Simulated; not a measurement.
# TiO2 (C2/m): further runs

One crystal, TiO2, is run at these levels: exchange-only PBE; tasks: single point, equation of state.

Everything below comes from runs of the program. Logs are shortened: lines on timing, memory, paths and dates and some standing lists are left out, and cuts for length are marked.

### Step 1. The structure

It takes space group C2/m (No. 12, monoclinic). Conventional cell: a = 12.307 Å, b = 3.767 Å, c = 6.616 Å, α = 90.00°, β = 106.95°, γ = 90.00°. Ti (site symmetry m) has 4 O at 1.86 to 1.94 Å as nearest neighbours. Ti (site symmetry m) is surrounded by 5 O at 1.78 to 2.03 Å. O (site symmetry m) is surrounded by 3 Ti at 1.94 to 2.03 Å. O (site symmetry m) has 3 Ti at 1.96 to 2.16 Å as nearest neighbours. O (site symmetry m) has 2 Ti at 1.78 to 1.87 Å as nearest neighbours. O (site symmetry m) has 2 Ti at 1.86 to 1.93 Å as nearest neighbours.

The cell comes from a database or a generator and needn't be the stable form of this composition.

### Step 2. Single point, exchange-only PBE, 11.49 Å³/atom (volume scaled by 0.94)

input.yaml reads:

```yaml
crystal:
  lattice:
    - [6.0279587373, -1.8450195788, 0.0]
    - [6.0279587373, 1.8450195788, 0.0]
    - [-1.8889614683, 0.0, 6.1997680296]
  atoms:
    - { symbol: Ti, position: [0.900071, 0.900071, 0.289602] }
    - { symbol: Ti, position: [0.195286, 0.195286, 0.283762] }
    - { symbol: Ti, position: [0.099929, 0.099929, 0.710398] }
    - { symbol: Ti, position: [0.804714, 0.804714, 0.716238] }
    - { symbol: O, position: [0.361931, 0.361931, 0.293397] }
    - { symbol: O, position: [0.2634885, 0.2634885, 0.6525] }
    - { symbol: O, position: [0.8671885, 0.8671885, 0.995291] }
    - { symbol: O, position: [0.7365115, 0.7365115, 0.3475] }
    - { symbol: O, position: [0.9416475, 0.9416475, 0.630021] }
    - { symbol: O, position: [0.1328115, 0.1328115, 0.004709] }
    - { symbol: O, position: [0.638069, 0.638069, 0.706603] }
    - { symbol: O, position: [0.0583525, 0.0583525, 0.369979] }
hamiltonian:
  xc: { exchange: pbe, correlation: none }
  pseudopotentials: { kind: paw }
kpoints:
  mp_grid: { grid: [8, 8, 4] }
scf:
  occupations: { method: fermi_dirac, width: 0.05 }
output:
  forces: true
  stress: true
  eigenvalues: true
```

Potentials or basis: built-in PAW.

The run is started by

```bash
> dft run input.yaml --threads 2 --pin off --max-ram 5120MiB --backend cpu --events-out ev --progress --plain --runs-dir out
```

The log of the run:

```text
Warning: RAYON_NUM_THREADS=2 ignored (pool sized by the plan → 2); use --threads N
Engine: dft, x86_64-unknown-linux-gnu
Pseudopotentials: kind: paw
Pseudopotential: Ti, paw, valence charge 12, recommended cutoff 420 eV (normal), Ti.paw
Pseudopotential: O, paw, valence charge 6, recommended cutoff 420 eV (normal), O.paw
Functional definition: unnamed
  exchange = pbe_x
  correlation = 0
Crystal: 12 atoms, lattice volume = 137.904 Å³
Basis set: ecut = 420 eV, 2703 PW (Γ), exchange–correlation on 90×90×90 points (8 copies of the dense FFT grid, shifted against one another)
Bands: 60, of which v1, the nominal top of the filled ones, is band 48 counted from 1 (47 counted from 0)
Symmetry: 4 space group operations
Space group: C2/m (ITA 12), of the structure as read, at distance tolerance 5.2e-5 Å
k-points: 78 of 256
Non-local potential: Ti, projectors of the file, l = 0: 3, l = 1: 2, l = 2: 3, l = 3: 1
Non-local potential: O, projectors of the file, l = 0: 2, l = 1: 2, l = 2: 1
PAW form: soft (Blöchl's): semilocal exchange-correlation on the pseudo side does not see the compensation charge
PAW frozen core: Ti, regenerated for the run's functional, and the local potential with it (the file was generated under x = pbe(κ = 0.804, μ = 0.2195149727645171), c = pbe(β = 0.06672455060314922))
PAW frozen core: O, regenerated for the run's functional, and the local potential with it (the file was generated under x = pbe(κ = 0.804, μ = 0.2195149727645171), c = pbe(β = 0.06672455060314922))
PAW one-centre angular grid: Ti, 590 points (default); XC on 64 Gauss nodes
PAW one-centre angular grid: O, 110 points (default); XC on 64 Gauss nodes
Initial density: superposition of atomic densities (neutral atoms: chi_scale 0, normalization atom), corrected by the library's trained network
Initial wavefunctions: pseudopotential atomic-orbital guess
Functional: x = pbe(κ = 0.804, μ = 0.2195149727645171), c = none
SCF iter   1: F=—  HF=-14390.724489 eV  |F-HF|=—  |Δ(HF+E_count)|=         —  Δρ=1.49e-2  dr2=2.54e-1  ethr=1.77e-3  ⟨swp⟩=5.0  Hψ=17883  notcnv=0  defer=7
preconditioner: auto → Resta (q_TF=auto, 2.568 Å⁻¹)  ε∞=7.2  [insulator: Δε(μ)=3.182 eV  Ē_g=10.170 eV  σ=0.050 eV  W_gap=1.00  n_scr=40 (ndim 8)  ℏωp=25.3 eV  f_vac=0.120  D(μ)=0.00/eV (n_scr^D=0)  ε∞_Penn≈7.2]
SCF iter   2: F=—  HF=-14390.688870 eV  |F-HF|=—  |Δ(HF+E_count)|=   3.56e-2  Δρ=7.30e-3  dr2=6.32e-2  ethr=2.64e-4  ⟨swp⟩=2.1  Hψ=8354  notcnv=0  defer=420
SCF iter   3: F=—  HF=-14390.678827 eV  |F-HF|=—  |Δ(HF+E_count)|=   1.00e-2  Δρ=2.19e-3  dr2=5.04e-3  ethr=6.59e-5  ⟨swp⟩=2.0  Hψ=6648  notcnv=0  defer=342
automatic band count: iteration 3 solves 59 bands in place of 60: the levels show a gap, and the empty bands left out lie too high to hold charge; the band table lists the bands solved (type scf.n_extra_bands for more)
SCF iter   4: F=—  HF=-14390.679753 eV  |F-HF|=—  |Δ(HF+E_count)|=   9.26e-4  Δρ=1.03e-3  dr2=1.34e-3  ethr=5.25e-6  ⟨swp⟩=2.0  Hψ=6292  notcnv=0  defer=342
SCF iter   5: F=—  HF=-14390.679647 eV  |F-HF|=—  |Δ(HF+E_count)|=   1.06e-4  Δρ=2.79e-4  dr2=2.24e-4  ethr=1.40e-6  ⟨swp⟩=2.0  Hψ=6331  notcnv=0  defer=342
SCF iter   6: F=—  HF=-14390.679622 eV  |F-HF|=—  |Δ(HF+E_count)|=   2.46e-5  Δρ=1.25e-4  dr2=3.82e-5  ethr=2.33e-7  ⟨swp⟩=2.0  Hψ=6057  notcnv=0  defer=342
SCF iter   7: F=—  HF=-14390.679356 eV  |F-HF|=—  |Δ(HF+E_count)|=   2.66e-4  Δρ=9.87e-5  dr2=1.46e-5  ethr=3.98e-8  ⟨swp⟩=2.0  Hψ=6613  notcnv=0  defer=342
SCF iter   8: F=—  HF=-14390.679350 eV  |F-HF|=—  |Δ(HF+E_count)|=   5.74e-6  Δρ=2.53e-5  dr2=1.17e-6  ethr=1.52e-8  ⟨swp⟩=2.0  Hψ=6444  notcnv=0  defer=342
SCF iter   9: F=—  HF=-14390.679349 eV  |F-HF|=—  |Δ(HF+E_count)|=   1.51e-6  Δρ=1.20e-5  dr2=2.75e-7  ethr=1.21e-9  ⟨swp⟩=2.0  Hψ=6141  notcnv=0  defer=342
SCF iter  10: F=-14390.679349 eV  HF=-14390.679349 eV  |F-HF|=1.96e-8  |Δ(HF+E_count)|=   1.58e-7  Δρ=3.76e-6  dr2=1.84e-8  ethr=1.04e-10  ⟨swp⟩=10.8  Hψ=18551  notcnv=0
SCF 1 converged in 10 iterations: F = -14390.679349 eV  dr2 = 1.84e-8
SCF converged after 10 iterations
Free energy (F): -14390.679349 eV
Harris-Foulkes:  -14390.679349 eV  (|F-HF|=1.96e-8)
Internal energy: -14390.679349 eV  (E = F + TS)
E sigma→0 (E₀):  -14390.679349 eV
Fermi energy:    9.933480 eV
--- Per-component energies (eV) ---
  E_band       = -778.871395
  E_kinetic    = 2508.447047
  E_local      = -7799.273955  (includes V_loc(G=0)·N_el)
  E_nonlocal   = 386.522411
  E_hartree    = 3094.995007
  E_xc         = -906.180249
  E_vxc        = -1149.936998  (∫ρ·V_xc dr)
  E_paw        = -5366.120149  (= ΣΔE_a)
  E_vpaw       = -914.638391  (= ΣTr[D̂ρ^β])
  E_aug_tail   = 0.020553  (compensation charges beyond the density's cutoff)
  E_ewald      = -6309.198113
  E_core_change = 0.108100  (= ΣΔE_core)
  E_smearing   = -0.000000  (= −TS)
  E_closure    = -0.000000  (closes the sum)
  Σ components = -14390.679349   (vs F -14390.679349, Δ=0.00e0)
--- Forces (eV/Å), atoms counted from 1 ---
  atom   1  Ti    -0.05225946     0.00000000     0.05917664
  atom   2  Ti    -0.20617750     0.00000000     0.30618653
  atom   3  Ti     0.05225946    -0.00000000    -0.05917664
  atom   4  Ti     0.20617750    -0.00000000    -0.30618653
  atom   5  O      0.53610622    -0.00000000    -0.02209671
  atom   6  O      0.42989258     0.00000000     0.04311909
  atom   7  O      0.42533531     0.00000000     0.32941523
  atom   8  O     -0.42989258     0.00000000    -0.04311909
  atom   9  O     -0.25218567     0.00000000     0.13025262
  atom  10  O     -0.42533531    -0.00000000    -0.32941523
  atom  11  O     -0.53610622     0.00000000     0.02209671
  atom  12  O      0.25218567    -0.00000000    -0.13025262
  max |Σ_I F_I| component: 1.11e-16 eV/Å
--- Stress (GPa, compression-positive) ---
       29.400251       0.000000       0.180577
        0.000000      28.244033       0.000000
        0.180577       0.000000      30.560798
  P = ⅓ Tr σ = 29.4017 GPa (294.017 kbar)
--- Band table (eV; the first three rows and the last of 78) ---
  k-point 0: bands = ["-47.4130", "-47.3969", "-47.3131", "-47.3049", "-23.9461", "-23.8853", "-23.8626", "-23.7599", "-23.6911", "-23.6878", "-23.6848", "-23.6550", "-23.5895", "-23.5879", "-23.5732", "-23.5694", "-9.1363", "-8.3830", "-7.9731", "-7.8209", "-7.7305", "-7.6200", "-7.3444", "-7.2394", "4.1450", "4.1825", "4.4672", "4.4938", "4.8425", "5.1510", "5.1920", "5.2453", "5.5060", "5.8536", "6.3561", "6.4244", "6.4895", "6.9892", "7.0040", "7.0272", "7.0768", "7.1898", "7.4653", "7.6066", "7.6187", "7.6673", "8.0600", "8.1861", "11.3869", "11.7642", "12.0062", "12.0326", "12.0623", "12.5749", "13.1032", "13.2779", "13.4164", "13.5019", "13.6433"]
  k-point 1: bands = ["-47.4125", "-47.3972", "-47.3135", "-47.3046", "-23.9413", "-23.8861", "-23.8449", "-23.7607", "-23.6897", "-23.6877", "-23.6844", "-23.6783", "-23.5921", "-23.5898", "-23.5706", "-23.5680", "-9.0825", "-8.4031", "-8.0236", "-7.8296", "-7.6980", "-7.6164", "-7.3719", "-7.2289", "4.1139", "4.1910", "4.3594", "4.4847", "4.9743", "5.1449", "5.1918", "5.4488", "5.5602", "5.6027", "6.3854", "6.5748", "6.6532", "6.7786", "6.8781", "7.0530", "7.2073", "7.2624", "7.3947", "7.4884", "7.6545", "7.7783", "7.9950", "8.0296", "11.4400", "11.8087", "11.9847", "12.0258", "12.1131", "12.5062", "12.9887", "13.2664", "13.3178", "13.5145", "13.7979"]
  k-point 2: bands = ["-47.4121", "-47.3975", "-47.3139", "-47.3043", "-23.9417", "-23.8861", "-23.7952", "-23.7559", "-23.7544", "-23.6875", "-23.6841", "-23.6688", "-23.5943", "-23.5914", "-23.5684", "-23.5669", "-9.0219", "-8.4293", "-8.0627", "-7.8422", "-7.6778", "-7.6118", "-7.3959", "-7.2187", "4.0725", "4.1540", "4.3429", "4.4761", "5.0453", "5.1882", "5.1918", "5.3893", "5.8182", "5.8256", "6.0918", "6.4147", "6.6415", "6.7709", "6.8289", "7.1042", "7.1593", "7.3852", "7.4364", "7.6559", "7.6721", "7.7667", "7.8110", "7.9612", "11.5158", "11.7852", "11.9780", "12.0919", "12.0957", "12.4008", "13.0642", "13.0939", "13.3045", "13.5095", "13.7045"]
  k-point 77: bands = ["-47.4104", "-47.3979", "-47.3143", "-47.3051", "-23.9008", "-23.8339", "-23.7873", "-23.7636", "-23.7214", "-23.7100", "-23.6952", "-23.6800", "-23.6389", "-23.6149", "-23.5911", "-23.5635", "-8.8044", "-8.4837", "-7.9512", "-7.9333", "-7.8536", "-7.6171", "-7.3259", "-7.3164", "4.2478", "4.3158", "4.5226", "4.5520", "4.6495", "4.9240", "5.0155", "5.6395", "5.7889", "5.8263", "6.3808", "6.3810", "6.5898", "6.6510", "6.9267", "7.1537", "7.1778", "7.1783", "7.2561", "7.2725", "7.5114", "8.0461", "8.1489", "8.1955", "11.6637", "11.7824", "11.9304", "12.0958", "12.1292", "12.2425", "13.0384", "13.2365", "13.3390", "13.3564", "13.8574"]
```

Run time: 42 s. Hardware: 2 threads of Intel Xeon at 2.50GHz (Skylake/Cascade Lake), shared host; peak memory 0.78 GiB.

Results:

| Item | Value |
| --- | --- |
| Free energy | -14390.6793 eV |
| Pressure | 29.4 GPa |
| Largest force | 0.538 eV/Å |
| Band gap on the k mesh | 3.01 eV, indirect (least direct gap 3.19 eV) |

Caveat: the pressure holds a Pulay correction of +0.8 GPa for the finite cutoff; the PAW data sets come from PBE, with cores solved anew for the run's functional, which leaves a small shift of forces and pressure.

### Step 3. Single point, exchange-only PBE, 11.74 Å³/atom (volume scaled by 0.96)

input.yaml, as its differences from that of step 2:

```diff
@@ -2,5 +2,5 @@
   lattice:
-    - [6.0279587373, -1.8450195788, 0.0]
-    - [6.0279587373, 1.8450195788, 0.0]
-    - [-1.8889614683, 0.0, 6.1997680296]
+    - [6.0704105496, -1.8580131025, 0.0]
+    - [6.0704105496, 1.8580131025, 0.0]
+    - [-1.9022644521, 0.0, 6.2434298064]
   atoms:
@@ -29 +29,5 @@
   eigenvalues: true
+  write_density: true
+  write_potential: true
+  elf: true
+  volumetric_format: npy
```

Potentials or basis: built-in PAW.

The run is started by

```bash
> dft run input.yaml --threads 2 --pin off --max-ram 5120MiB --backend cpu --events-out ev --progress --plain --runs-dir out
```

Run time: 54 s. Hardware: 2 threads of Intel Xeon at 2.50GHz (Skylake/Cascade Lake), shared host; peak memory 0.78 GiB.

Results (log left out):

```
Free energy            : -14391.1659 eV
Pressure               : 23.8 GPa
Largest force          : 0.441 eV/Å
Band gap on the k mesh : 2.93 eV, indirect (least direct gap 3.11 eV)
```

Caveat: the pressure holds a Pulay correction of +0.7 GPa for the finite cutoff; the PAW data sets come from PBE, with cores solved anew for the run's functional, which leaves a small shift of forces and pressure.

### Step 4. Single point, exchange-only PBE, 11.98 Å³/atom (volume scaled by 0.98)

input.yaml, as its differences from that of step 3:

```diff
@@ -2,5 +2,5 @@
   lattice:
-    - [6.0704105496, -1.8580131025, 0.0]
-    - [6.0704105496, 1.8580131025, 0.0]
-    - [-1.9022644521, 0.0, 6.2434298064]
+    - [6.1122767729, -1.8708273909, 0.0]
+    - [6.1122767729, 1.8708273909, 0.0]
+    - [-1.9153839319, 0.0, 6.2864893037]
   atoms:
```

The run is started by

```bash
> dft run input.yaml --threads 2 --pin off --max-ram 5120MiB --backend cpu --events-out ev --progress --plain --runs-dir out
```

Run time: 48 s. Hardware: 2 threads of Intel Xeon at 2.50GHz (Skylake/Cascade Lake), shared host; peak memory 0.79 GiB.

Results (log left out):

* Free energy: -14391.5551 eV
* Pressure: 18.8 GPa
* Largest force: 0.352 eV/Å
* Band gap on the k mesh: 2.85 eV, indirect (least direct gap 3.03 eV)

Caveat: the pressure holds a Pulay correction of +0.7 GPa for the finite cutoff; the PAW data sets come from PBE, with cores solved anew for the run's functional, which leaves a small shift of forces and pressure.

### Step 5. Single point, exchange-only PBE, 12.23 Å³/atom

input.yaml, as its differences from that of step 4:

```diff
@@ -2,5 +2,5 @@
   lattice:
-    - [6.1122767729, -1.8708273909, 0.0]
-    - [6.1122767729, 1.8708273909, 0.0]
-    - [-1.9153839319, 0.0, 6.2864893037]
+    - [6.1535771931, -1.8834685, 0.0]
+    - [6.1535771931, 1.8834685, 0.0]
+    - [-1.9283261078, 0.0, 6.3289668713]
   atoms:
@@ -29,5 +29 @@
   eigenvalues: true
-  write_density: true
-  write_potential: true
-  elf: true
-  volumetric_format: npy
```

The run is started by

```bash
> dft run input.yaml --threads 2 --pin off --max-ram 5120MiB --backend cpu --events-out ev --progress --plain --runs-dir out
```

Wall time 43 s (2 threads of Intel Xeon at 2.50GHz (Skylake/Cascade Lake), shared host); peak memory 0.81 GiB.

The run converged. Its results:

* Free energy: -14391.8562 eV
* Pressure: 14.2 GPa
* Largest force: 0.270 eV/Å
* Band gap on the k mesh: 2.78 eV, indirect (least direct gap 2.96 eV)

Caveat: the pressure holds a Pulay correction of +0.7 GPa for the finite cutoff; the PAW data sets come from PBE, with cores solved anew for the run's functional, which leaves a small shift of forces and pressure.

### Step 6. Single point, exchange-only PBE, 12.47 Å³/atom (volume scaled by 1.02)

input.yaml, as its differences from that of step 5:

```diff
@@ -2,5 +2,5 @@
   lattice:
-    - [6.1535771931, -1.8834685, 0.0]
-    - [6.1535771931, 1.8834685, 0.0]
-    - [-1.9283261078, 0.0, 6.3289668713]
+    - [6.1943305476, -1.8959421648, 0.0]
+    - [6.1943305476, 1.8959421648, 0.0]
+    - [-1.9410968515, 0.0, 6.3708817807]
   atoms:
```

Potentials or basis: built-in PAW.

The run is started by

```bash
> dft run input.yaml --threads 2 --pin off --max-ram 5120MiB --backend cpu --events-out ev --progress --plain --runs-dir out
```

Run time: 40 s. Hardware: 2 threads of Intel Xeon at 2.50GHz (Skylake/Cascade Lake), shared host; peak memory 0.81 GiB.

Results (log left out):

* Free energy: -14392.0780 eV
* Pressure: 10.1 GPa
* Largest force: 0.335 eV/Å
* Band gap on the k mesh: 2.71 eV, indirect (least direct gap 2.88 eV)

Caveat: the pressure holds a Pulay correction of +0.7 GPa for the finite cutoff; the PAW data sets come from PBE, with cores solved anew for the run's functional, which leaves a small shift of forces and pressure.

### Step 7. Single point, exchange-only PBE, 12.71 Å³/atom (volume scaled by 1.04)

input.yaml, as its differences from that of step 6:

```diff
@@ -2,5 +2,5 @@
   lattice:
-    - [6.1943305476, -1.8959421648, 0.0]
-    - [6.1943305476, 1.8959421648, 0.0]
-    - [-1.9410968515, 0.0, 6.3708817807]
+    - [6.2345546003, -1.9082538226, 0.0]
+    - [6.2345546003, 1.9082538226, 0.0]
+    - [-1.9537017297, 0.0, 6.4122523021]
   atoms:
@@ -29 +29,5 @@
   eigenvalues: true
+  write_density: true
+  write_potential: true
+  elf: true
+  volumetric_format: npy
```

The run is started by

```bash
> dft run input.yaml --threads 2 --pin off --max-ram 5120MiB --backend cpu --events-out ev --progress --plain --runs-dir out
```

Run time: 61 s. Hardware: 2 threads of Intel Xeon at 2.50GHz (Skylake/Cascade Lake), shared host; peak memory 0.81 GiB.

The run converged. Its results:

- Free energy: -14392.2268 eV
- Pressure: 6.3 GPa
- Largest force: 0.435 eV/Å
- Band gap on the k mesh: 2.64 eV, indirect (least direct gap 2.81 eV)

Caveat: the pressure holds a Pulay correction of +0.7 GPa for the finite cutoff; the PAW data sets come from PBE, with cores solved anew for the run's functional, which leaves a small shift of forces and pressure.

### Step 8. Single point, exchange-only PBE, 12.96 Å³/atom (volume scaled by 1.06)

input.yaml, as its differences from that of step 7:

```diff
@@ -2,5 +2,5 @@
   lattice:
-    - [6.2345546003, -1.9082538226, 0.0]
-    - [6.2345546003, 1.9082538226, 0.0]
-    - [-1.9537017297, 0.0, 6.4122523021]
+    - [6.2742662098, -1.9204086332, 0.0]
+    - [6.2742662098, 1.9204086332, 0.0]
+    - [-1.9661460253, 0.0, 6.4530957747]
   atoms:
```

The run is started by

```bash
> dft run input.yaml --threads 2 --pin off --max-ram 5120MiB --backend cpu --events-out ev --progress --plain --runs-dir out
```

Wall time 76 s (2 threads of Intel Xeon at 2.50GHz (Skylake/Cascade Lake), shared host); peak memory 0.82 GiB.

The run converged. Its results:

```yaml
Free_energy: -14392.3105 eV
Pressure: 2.9 GPa
Largest_force: 0.536 eV/Å
Band_gap_on_the_k_mesh: 2.58 eV, indirect (least direct gap 2.74 eV)
```

Caveat: the pressure holds a Pulay correction of +0.7 GPa for the finite cutoff; the PAW data sets come from PBE, with cores solved anew for the run's functional, which leaves a small shift of forces and pressure.

### Step 9. Equation of state, exchange-only PBE

Potentials or basis: built-in PAW.

No new run: the results of the series are fitted here.

What came out:

| Quantity | Value |
| --- | --- |
| Equilibrium volume | 13.19 Å³/atom (rough: see the caveat) |
| Bulk modulus at fixed shape and positions | 160 GPa (rough) |

Energy against volume, from the lowest point:
```
volume (Å³/atom)  energy (meV/atom)
          11.492             135.93
          11.737              95.38
          11.981              62.95
          12.226              37.87
          12.470              19.38
          12.715               6.98
          12.959               0.00
```

Caveat: the potentials were made for another functional, which shifts forces and pressure; the minimum lies near or beyond the end of the volumes run; the cell was scaled at fixed shape and fractional positions, which overstates the stiffness of a crystal with free parameters, most of all of layers and chains.
